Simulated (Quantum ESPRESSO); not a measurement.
# DyN (Fm-3m) in Quantum ESPRESSO: reference runs

How does DyN come out in PBE? The cell is run as given.

Program: Quantum ESPRESSO 7.5. These are calculated values, not measurements. Logs are shortened: lines on timing, memory, paths and dates and some standing lists are left out, and cuts for length are marked.

## 1. The crystal as given

The structure is cubic, space group Fm-3m (No. 225). Conventional cell: a = 4.905 Å, b = 4.905 Å, c = 4.905 Å, α = 90.00°, β = 90.00°, γ = 90.00°. Around Dy (site symmetry m-3m) lie 6 N at 2.45 Å. N (site symmetry m-3m) has 6 Dy at 2.45 Å as nearest neighbours.

## 2. Single point, PBE, collinear spin, ferromagnetic start

Contents of pw.in:

```
&CONTROL
  calculation = 'scf'
  prefix = 'pwscf'
  outdir = './tmp'
  pseudo_dir = './pseudo'
  tprnfor = .true.
  tstress = .true.
  disk_io = 'low'
/
&SYSTEM
  ibrav = 0
  nat = 2
  ntyp = 2
  ecutwfc = 60
  ecutrho = 480
  nbnd = 22
  occupations = 'smearing'
  smearing = 'fd'
  degauss = 0.00367493
  nspin = 2
  starting_magnetization(1) = 0.25
  starting_magnetization(2) = 0
/
&ELECTRONS
  conv_thr = 4d-10
  electron_maxstep = 120
  mixing_beta = 0.3
/
ATOMIC_SPECIES
Dy   162.5000 Dy.paw.z_20.atompaw.wentzcovitch.v1.2.upf
N     14.0070 N.pbe-n-radius_5.UPF
CELL_PARAMETERS angstrom
   0.0000000000    2.4525000000    2.4525000000
   2.4525000000    0.0000000000    2.4525000000
   2.4525000000    2.4525000000    0.0000000000
ATOMIC_POSITIONS crystal
Dy     0.0000000000    0.0000000000    0.0000000000
N      0.5000000000    0.5000000000    0.5000000000
K_POINTS automatic
9 9 9 0 0 0
```

Contents of pp_density.in:

```
&INPUTPP
  prefix = 'pwscf'
  outdir = './tmp'
  filplot = 'density.dat'
  plot_num = 0
/
&PLOT
  nfile = 1
  filepp(1) = 'density.dat'
  iflag = 3
  output_format = 6
  fileout = 'density.cube'
/
```

Contents of pp_potential.in:

```
&INPUTPP
  prefix = 'pwscf'
  outdir = './tmp'
  filplot = 'potential.dat'
  plot_num = 11
/
&PLOT
  nfile = 1
  filepp(1) = 'potential.dat'
  iflag = 3
  output_format = 6
  fileout = 'potential.cube'
/
```

Contents of pp_spin.in:

```
&INPUTPP
  prefix = 'pwscf'
  outdir = './tmp'
  filplot = 'spin.dat'
  plot_num = 6
/
&PLOT
  nfile = 1
  filepp(1) = 'spin.dat'
  iflag = 3
  output_format = 6
  fileout = 'spin.cube'
/
```

Potentials or basis: SSSP 1.3 efficiency PBE.

Command:

```
OMP_NUM_THREADS=1 pw.x -in pw.in > pw.out
OMP_NUM_THREADS=1 pp.x -in pp_density.in > pp_density.out
OMP_NUM_THREADS=1 pp.x -in pp_potential.in > pp_potential.out
OMP_NUM_THREADS=1 pp.x -in pp_spin.in > pp_spin.out
```

pw.out:

```text
This program is part of the open-source Quantum ESPRESSO suite
     for quantum simulation of materials; please cite
         "P. Giannozzi et al., J. Phys.:Condens. Matter 21 395502 (2009);
         "P. Giannozzi et al., J. Phys.:Condens. Matter 29 465901 (2017);
         "P. Giannozzi et al., J. Chem. Phys. 152 154105 (2020);
     in publications or presentations arising from this work. More details at

     file Dy.paw.z_20.atompaw.wentzcovitch.v1.2.upf: wavefunction(s)  6S 0P 5D 0D 4F 0F renormalized
     Message from routine setup:
     using ibrav=0 with symmetry is DISCOURAGED, use correct ibrav instead

     G-vector sticks info
     --------------------
     sticks:   dense  smooth     PW     G-vecs:    dense   smooth      PW
     Sum        1417     703    211                35557    12387    2109

     Using Slab Decomposition

     bravais-lattice index     =            0
     lattice parameter (alat)  =       6.5542  a.u.
     unit-cell volume          =     199.0919 (a.u.)^3
     number of atoms/cell      =            2
     number of atomic types    =            2
     number of electrons       =        25.00
     number of Kohn-Sham states=           22
     kinetic-energy cutoff     =      60.0000  Ry
     charge density cutoff     =     480.0000  Ry
     scf convergence threshold =      4.0E-10
     mixing beta               =       0.3000
     number of iterations used =            8  plain     mixing
     Exchange-correlation= PBE
                           (   1   4   3   4   0   0   0)

     celldm(1)=   6.554248  celldm(2)=   0.000000  celldm(3)=   0.000000
     celldm(4)=   0.000000  celldm(5)=   0.000000  celldm(6)=   0.000000

     crystal axes: (cart. coord. in units of alat)
               a(1) = (   0.000000   0.707107   0.707107 )
               a(2) = (   0.707107   0.000000   0.707107 )
               a(3) = (   0.707107   0.707107   0.000000 )

     reciprocal axes: (cart. coord. in units 2 pi/alat)
               b(1) = ( -0.707107  0.707107  0.707107 )
               b(2) = (  0.707107 -0.707107  0.707107 )
               b(3) = (  0.707107  0.707107 -0.707107 )

     PseudoPot. # 1 for Dy read from file:
     Dy.paw.z_20.atompaw.wentzcovitch.v1.2.upf
     Pseudo is Projector augmented-wave + core cor, Zval = 20.0
     Generated using ATOMPAW code
     Shape of augmentation charge: BESSEL
     Using radial grid of 1112 points,  8 beta functions with:
                l(1) =   0
                l(2) =   0
                l(3) =   1
                l(4) =   1
                l(5) =   2
                l(6) =   2
                l(7) =   3
                l(8) =   3
     Q(r) pseudized with 0 coefficients

     PseudoPot. # 2 for N  read from file:
     N.pbe-n-radius_5.UPF
     Pseudo is Ultrasoft + core correction, Zval =  5.0
     Generated using "atomic" code by A. Dal Corso  v.5.1
     Using radial grid of 1085 points,  4 beta functions with:
                l(1) =   0
                l(2) =   0
                l(3) =   1
                l(4) =   1
     Q(r) pseudized with 0 coefficients

     atomic species   valence    mass     pseudopotential
     Dy               20.00   162.50000     Dy( 1.00)
     N                 5.00    14.00700     N ( 1.00)

     Starting magnetic structure
     atomic species   magnetization
     Dy              0.250
     N               0.000

     48 Sym. Ops., with inversion, found

   Cartesian axes

     site n.     atom                  positions (alat units)
         1        Dy     tau(   1) = (   0.0000000   0.0000000   0.0000000  )
         2        N      tau(   2) = (   0.7071068   0.7071068   0.7071068  )

     number of k points=    35  Fermi-Dirac smearing, width (Ry)=  0.0037
                       cart. coord. in units 2pi/alat
        k(    1) = (   0.0000000   0.0000000   0.0000000), wk =   0.0013717
        k(    2) = (   0.0785674   0.0785674  -0.0785674), wk =   0.0109739
        k(    3) = (   0.1571348   0.1571348  -0.1571348), wk =   0.0109739
        k(    4) = (   0.2357023   0.2357023  -0.2357023), wk =   0.0109739
        k(    5) = (   0.3142697   0.3142697  -0.3142697), wk =   0.0109739
        k(    6) = (   0.1571348   0.0000000  -0.0000000), wk =   0.0082305
[... 27 lines left out ...]
        k(   34) = (  -0.0000000  -0.4714045   0.6285394), wk =   0.0329218
        k(   35) = (  -0.0785674  -0.3928371   0.7071068), wk =   0.0329218

     Dense  grid:    35557 G-vectors     FFT dimensions: (  45,  45,  45)

     Smooth grid:    12387 G-vectors     FFT dimensions: (  36,  36,  36)

     Generating pointlists ...
     new r_m :   0.2917 (alat units)  1.9118 (a.u.) for type    1
     new r_m :   0.2917 (alat units)  1.9118 (a.u.) for type    2

     Initial potential from superposition of free atoms

     starting charge      24.9962, renormalised to      25.0000
     Starting wfcs are   36 randomized atomic wfcs

     Self-consistent Calculation

     iteration #  1     ecut=    60.00 Ry     beta= 0.30
     Davidson diagonalization with overlap
     ethr =  1.00E-02,  avg # of iterations =  6.1

     total energy              =    -797.44537786 Ry
     estimated scf accuracy    <       0.81258676 Ry

     total magnetization       =     5.08 Bohr mag/cell
     absolute magnetization    =     5.19 Bohr mag/cell

     iteration #  2     ecut=    60.00 Ry     beta= 0.30
     Davidson diagonalization with overlap
     ethr =  3.25E-03,  avg # of iterations =  1.6

     total energy              =    -797.19192621 Ry
     estimated scf accuracy    <       1.83791553 Ry

     total magnetization       =     3.78 Bohr mag/cell
     absolute magnetization    =     3.78 Bohr mag/cell

     iteration #  3     ecut=    60.00 Ry     beta= 0.30
     Davidson diagonalization with overlap
     ethr =  3.25E-03,  avg # of iterations =  1.2

     total energy              =    -797.64142632 Ry
     estimated scf accuracy    <       0.57451549 Ry

     total magnetization       =     5.43 Bohr mag/cell
     absolute magnetization    =     5.54 Bohr mag/cell
[... 165 lines left out ...]
     total energy              =    -797.69215577 Ry
     estimated scf accuracy    <          3.0E-09 Ry

     total magnetization       =     5.02 Bohr mag/cell
     absolute magnetization    =     5.03 Bohr mag/cell

     iteration # 21     ecut=    60.00 Ry     beta= 0.30
     Davidson diagonalization with overlap
     ethr =  1.22E-11,  avg # of iterations =  3.5

     total energy              =    -797.69215576 Ry
     estimated scf accuracy    <          3.8E-09 Ry

     total magnetization       =     5.02 Bohr mag/cell
     absolute magnetization    =     5.03 Bohr mag/cell

     iteration # 22     ecut=    60.00 Ry     beta= 0.30
     Davidson diagonalization with overlap
     ethr =  1.22E-11,  avg # of iterations =  2.5

     Magnetic moment per site  (integrated on atomic sphere of radius R)
     atom   1 (R=0.292)  charge= 16.5262  magn=  4.8820
     atom   2 (R=0.292)  charge=  5.2579  magn=  0.0654

     End of self-consistent calculation

 ------ SPIN UP ------------

          k = 0.0000 0.0000 0.0000 (  1471 PWs)   bands (ev):

   -31.2585  -6.5140  -6.5140  -6.5140   1.8550  11.6881  11.6881  11.6881
    11.8144  11.8144  11.8144  12.5431  15.3855  15.3855  15.3855  18.1740
    18.1740  18.1740  18.7281  20.2540  20.2540  26.6798

          k = 0.0786 0.0786-0.0786 (  1534 PWs)   bands (ev):

   -31.2494  -6.6586  -6.5243  -6.5243   2.0725  11.6472  11.7029  11.7029
    11.7980  11.7980  11.8150  12.5520  14.5943  14.9103  14.9103  18.3152
    18.5098  18.5098  19.5018  20.9189  20.9189  27.4560

          k = 0.1571 0.1571-0.1571 (  1540 PWs)   bands (ev):

   -31.2263  -7.0001  -6.5501  -6.5501   2.6103  11.5071  11.7423  11.7423
    11.7715  11.7715  11.8165  12.5694  13.3111  14.0163  14.0163  18.6970
    19.3722  19.3722  20.9562  22.4129  22.4129  29.2344

          k = 0.2357 0.2357-0.2357 (  1540 PWs)   bands (ev):

   -31.2000  -7.3540  -6.5791  -6.5791   3.2145  11.1660  11.7176  11.7176
    11.8181  11.8617  11.8617  12.3461  12.6756  13.2109  13.2109  19.4749
    20.5308  20.5308  22.1386  24.0801  24.0801  29.5902

          k = 0.3143 0.3143-0.3143 (  1544 PWs)   bands (ev):

   -31.1826  -7.5691  -6.5979  -6.5979   3.6161  10.7488  11.6967  11.6967
    11.8192  12.0150  12.0150  12.0754  12.6753  12.6766  12.6766  20.4868
    21.4945  21.4945  22.3037  25.4118  25.4118  28.8907

          k = 0.1571 0.0000-0.0000 (  1531 PWs)   bands (ev):
[... 157 lines left out ...]
   -31.1699  -7.2895  -6.9573  -6.6819   3.1109  11.4011  11.6914  11.7036
    11.9358  11.9374  12.0498  12.2330  12.6731  13.1281  13.5813  18.9493
    20.4953  21.8742  22.2911  25.1002  26.5897  27.8133

          k =-0.0786-0.5500 0.7071 (  1575 PWs)   bands (ev):

   -31.1577  -7.2927  -6.8913  -6.8490   2.5797  11.5642  11.6360  11.7000
    11.9607  11.9859  12.0206  12.7100  13.2653  14.0150  14.0196  16.5898
    21.9372  22.3840  23.3417  23.3479  26.0508  26.9799

          k =-0.0000-0.4714 0.6285 (  1573 PWs)   bands (ev):

   -31.1556  -7.2142  -7.0462  -6.8275   2.7548  11.5071  11.6499  11.6968
    11.9827  12.0061  12.0340  12.7159  13.1395  13.4421  13.7622  17.6243
    20.9233  22.6873  23.2107  23.9950  26.4988  27.8077

          k =-0.0786-0.3928 0.7071 (  1572 PWs)   bands (ev):

   -31.1566  -7.1851  -7.0447  -6.8603   2.8652  11.4570  11.6771  11.6885
    11.9807  12.0063  12.0676  12.7123  12.8693  13.4261  13.5415  18.6332
    19.8197  22.5948  23.2861  24.2666  26.9963  28.3906

 ------ SPIN DOWN ----------

          k = 0.0000 0.0000 0.0000 (  1471 PWs)   bands (ev):

   -29.1207  -4.9566  -4.9566  -4.9566   2.0183  14.0641  14.0641  14.0641
    14.9730  16.4449  16.4449  16.4449  16.7671  16.7671  16.7671  18.6407
    18.6407  18.6407  18.9789  20.9246  20.9246  26.8160

          k = 0.0786 0.0786-0.0786 (  1534 PWs)   bands (ev):

   -29.1099  -5.1380  -4.9681  -4.9681   2.2635  13.6534  13.9219  13.9219
    14.9782  16.3279  16.3958  16.3958  16.4459  16.4548  16.4548  18.7944
    19.0114  19.0114  19.7594  21.5907  21.5907  27.6200

          k = 0.1571 0.1571-0.1571 (  1540 PWs)   bands (ev):

   -29.0822  -5.5554  -4.9967  -4.9967   2.8534  12.6515  13.5382  13.5382
    15.0115  15.8930  16.0028  16.0028  16.3210  16.3210  16.4484  19.1896
    19.9241  19.9241  21.2007  23.0918  23.0918  29.5092

          k = 0.2357 0.2357-0.2357 (  1540 PWs)   bands (ev):

   -29.0505  -5.9758  -5.0289  -5.0289   3.4960  11.6156  13.0984  13.0984
    15.0785  15.6967  15.7527  15.7527  16.2598  16.2598  16.4513  19.9295
    21.1123  21.1123  22.4063  24.7875  24.7875  30.1301

          k = 0.3143 0.3143-0.3143 (  1544 PWs)   bands (ev):

   -29.0296  -6.2269  -5.0496  -5.0496   3.9150  10.9780  12.8229  12.8229
    15.1349  15.6246  15.6542  15.6542  16.2304  16.2304  16.4531  20.8537
    22.0867  22.0867  22.6632  26.1790  26.1790  29.4709

          k = 0.1571 0.0000-0.0000 (  1531 PWs)   bands (ev):
[... 157 lines left out ...]
   -29.0144  -5.8908  -5.4744  -5.1504   3.3470  12.0273  13.1396  13.6408
    15.1846  15.6101  15.6341  15.6797  16.2379  16.2485  16.4617  19.4283
    20.9338  22.4967  22.9577  25.8477  27.2018  28.2987

          k =-0.0786-0.5500 0.7071 (  1575 PWs)   bands (ev):

   -28.9998  -5.8694  -5.3954  -5.3529   2.7379  13.4365  13.7477  13.9093
    15.2229  15.5673  15.5797  15.7729  16.1227  16.2405  16.5864  17.3455
    22.4660  23.0595  24.0680  24.0876  26.6229  27.4543

          k =-0.0000-0.4714 0.6285 (  1573 PWs)   bands (ev):

   -28.9973  -5.7742  -5.5899  -5.3256   2.9358  12.9648  13.7074  13.7198
    15.2468  15.5571  15.5759  15.7080  16.1888  16.2332  16.5255  18.1892
    21.4013  23.3846  23.9261  24.7814  27.0006  28.3344

          k =-0.0786-0.3928 0.7071 (  1572 PWs)   bands (ev):

   -28.9985  -5.7494  -5.5761  -5.3721   3.0626  12.6735  13.5915  13.6901
    15.2406  15.5731  15.5733  15.6791  16.2179  16.2302  16.4998  19.1267
    20.2875  23.2979  24.0074  25.0466  27.4925  28.9187

     the Fermi energy is    15.6266 ev

!    total energy              =    -797.69215576 Ry
     estimated scf accuracy    <          2.4E-10 Ry
     smearing contrib. (-TS)   =      -0.00491496 Ry
     internal energy E=F+TS    =    -797.68724080 Ry

     The total energy is F=E-TS. E is the sum of the following terms:
     one-electron contribution =    -132.69176745 Ry
     hartree contribution      =      82.10428634 Ry
     xc contribution           =     -33.55598789 Ry
     ewald contribution        =    -233.73481850 Ry
     one-center paw contrib.   =    -479.80895329 Ry

     total magnetization       =     5.02 Bohr mag/cell
     absolute magnetization    =     5.03 Bohr mag/cell

     convergence has been achieved in  22 iterations

     Forces acting on atoms (cartesian axes, Ry/au):

     atom    1 type  1   force =     0.00000000    0.00000000    0.00000000
     atom    2 type  2   force =     0.00000000    0.00000000    0.00000000

     Total force =     0.000000     Total SCF correction =     0.000000

     Computing stress (Cartesian axis) and pressure

          total   stress  (Ry/bohr**3)                   (kbar)     P=      -13.97
  -0.00009497   0.00000000   0.00000000          -13.97        0.00        0.00
   0.00000000  -0.00009497   0.00000000            0.00      -13.97        0.00
   0.00000000   0.00000000  -0.00009497            0.00        0.00      -13.97

=------------------------------------------------------------------------------=
   JOB DONE.
=------------------------------------------------------------------------------=
```

Wall time 2.8 min (1 thread of Arm Neoverse V1, shared host); peak memory 0.42 GiB.

What came out:

| Property | Result |
| --- | --- |
| Free energy | -10853.1547 eV |
| Pressure | -1.4 GPa |
| Band gap on the k mesh | none (metal or under the smearing width) |
| Net moment | 5.02 μB per cell |
| Absolute moment | 5.03 μB per cell |
| Site moments | Dy +4.88; N +0.07 μB |
| Valence electrons inside the program's atomic spheres | Dy 16.53; N 5.26 |

Levels at points of the mesh, in eV from the Fermi level:
Spin up:
```tsv
k point	band 11	band 12	band 13	band 14	band 15	band 16	band 17	band 18	band 19	band 20
(0.00, 0.00, 0.00)	-3.81	-3.08	-0.24	-0.24	-0.24	2.55	2.55	2.55	3.10	4.63
```
Spin down:
| k point | band 8 | band 9 | band 10 | band 11 | band 12 | band 13 |
| --- | --- | --- | --- | --- | --- | --- |
| (0.00, 0.00, 0.00) | -1.56 | -0.65 | 0.82 | 0.82 | 0.82 | 1.14 |

Caveat: the magnetic or orbital state may not be the lowest; spin-orbit coupling is left out, which moves the levels of the heavy elements; without U or exact exchange the f levels are misplaced, which can close gaps and shift moments and volumes. With open d or f shells a metallic result of PBE can be an artefact of self-interaction; +U or a hybrid may open a gap.
